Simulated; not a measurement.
SiB6:

```
Si B
1.0
     4.13000    0.00000    0.00000
     0.00000    4.13000    0.00000
     0.00000    0.00000    4.13000
Si B
1 6
Direct
  0.00000 0.00000 0.00000
  0.50000 0.50000 0.79000
  0.50000 0.50000 0.21000
  0.50000 0.79000 0.50000
  0.79000 0.50000 0.50000
  0.50000 0.21000 0.50000
  0.21000 0.50000 0.50000
```

Base run:

```yaml
Program: an electronic-structure code
Functional: revPBE
Potentials_or_basis: built-in PAW
Cutoff: 420 eV
Density_cutoff: 1680 eV
k_mesh: 7 × 7 × 7
Occupations: fermi-dirac, width 0.05 eV
Spin: no spin polarisation
```

Its results: band gap on the k mesh 0.49 eV, indirect (least direct gap 1.52 eV); pressure 6.2 GPa; largest force 2.792 eV/Å.

The run is repeated on the same cell with these changes: functional from revPBE to RPBE. What comes out?

Band gap on the k mesh 0.50 eV, indirect (least direct gap 1.52 eV); pressure 6.8 GPa; largest force 2.822 eV/Å.

Caveats: the potentials were made for another functional, which shifts forces and pressure; odd divisions of the mesh miss points on the zone boundary, where band edges often lie, so the gap on the mesh can be too wide; the PAW data sets come from PBE, with cores solved anew for the run's functional, which leaves a small shift of forces and pressure; the density of states is complete only up to the lowest level of the last band computed.

A k mesh can miss the band edges.

Not every run made on this cell is shown here.

Time and hardware: of two timed runs behind this (inputs of 7 atoms), the shorter took 2.6 s of wall time and the longer 2.7 s, on 4 threads of Arm Neoverse V1. Launch command: `dft run input.yaml --threads 4 --pin off --max-ram 11264MiB --backend cpu --events-out ev --progress --plain --runs-dir out`. The hosts were shared with other jobs. The program was a development build.
